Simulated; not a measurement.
# E(q) of EuCuO2 (R-3m)

The source of the geometry is a structure as deposited in COD; atoms and cell stay fixed.

Settings: PBE, 8×8×8 k mesh, Fermi–Dirac smearing of 0.03 eV. PAW means the program on its default frozen-core files. Site moments are integrated in spheres about the atoms.

Input of the first run:

```yaml
crystal:
  lattice:
    - [1.815, 1.0478907386, 5.69]
    - [-1.815, 1.0478907386, 5.69]
    - [0.0, -2.0957814772, 5.69]
  atoms:
    - { symbol: Eu, position: [0.5, 0.5, 0.5], spin: 6.0, spin_axis: [1.0, 0.0, 0.0] }
    - { symbol: Cu, position: [0.0, 0.0, 0.0] }
    - { symbol: O, position: [0.108, 0.108, 0.108] }
    - { symbol: O, position: [0.892, 0.892, 0.892] }
magnetization:
  noncollinear: true
  spin_spiral: { q: [0.0, 0.0, 0.0] }
kpoints:
  mp_grid: { grid: [8, 8, 8] }
scf:
  occupations: { method: fermi_dirac, width: 0.03 }
hamiltonian:
  xc: pbe
  pseudopotentials: { kind: paw }
output:
  eigenvalues: false
```

Command: `dft run input.yaml --threads 2 --pin off --max-ram 6144MiB --backend cpu --events-out ev --progress --plain --runs-dir out`

The input for «spiral at 0.25 of the way from Γ to F» by PAW differs from it in these lines, output keys apart:

```diff
-  spin_spiral: { q: [0.0, 0.0, 0.0] }
+  spin_spiral: { q: [0.125, 0.0, 0.125] }
-  mp_grid: { grid: [8, 8, 8] }
+  mp_grid: { grid: [8, 8, 8], shift: [0.5, 0.0, 0.5] }
```

Flat spirals without spin–orbit coupling: moments start in the xy plane and turn about z by q·R from cell to cell, and their directions inside a cell are free. q runs from Γ to F = (0.500, 0.000, 0.500) in reciprocal cell vectors. Energies count from each method's run at q = 0. Each q is a vector of the k mesh, and the mesh is shifted by q/2 where needed, so that both spin components are sampled on the same points as at q = 0. In the program a GGA is taken by the program's default for non-collinear spins.

```tsv
fraction of Γ–F	q (1/Å)	ΔF PAW (meV/cell)	largest moment, PAW (μB)
0.000	0.000	0.0	6.03
0.250	0.266	+7.3	6.03
0.500	0.532	+21.2	6.02
0.750	0.799	+30.6	6.01
1.000	1.065	+32.9	6.01
```

q = 0 is the lowest point of the line, so the state at q = 0 is stable against these spirals.

**Question.** A further pair of PAW runs: spiral at 0.25 of the way from Γ to F, mesh halved and not shifted, against the same at q = 0. What is the energy difference?

**Answer.** +6.1 meV/cell, with a largest moment of 6.03 μB. The halved mesh isn't converged.

Without U a semilocal functional puts the f levels too near the Fermi level, which can change moments and the order of magnetic states; site and cell moments are spin moments. Spin–orbit coupling is left out although heavy atoms are present. With open f shells a run can end in a state that isn't the lowest. The magnetic state is the one that this cell and start allow. It needn't be the compound's measured order, which may need a larger cell or be absent.

Time and hardware: 7 timed runs behind this (inputs of 4 atoms) needed 21 s to 3.4 min of wall time each (median 3.1 min), on 2 threads of Arm Neoverse V2. The hosts were shared with other jobs. The program was a development build.
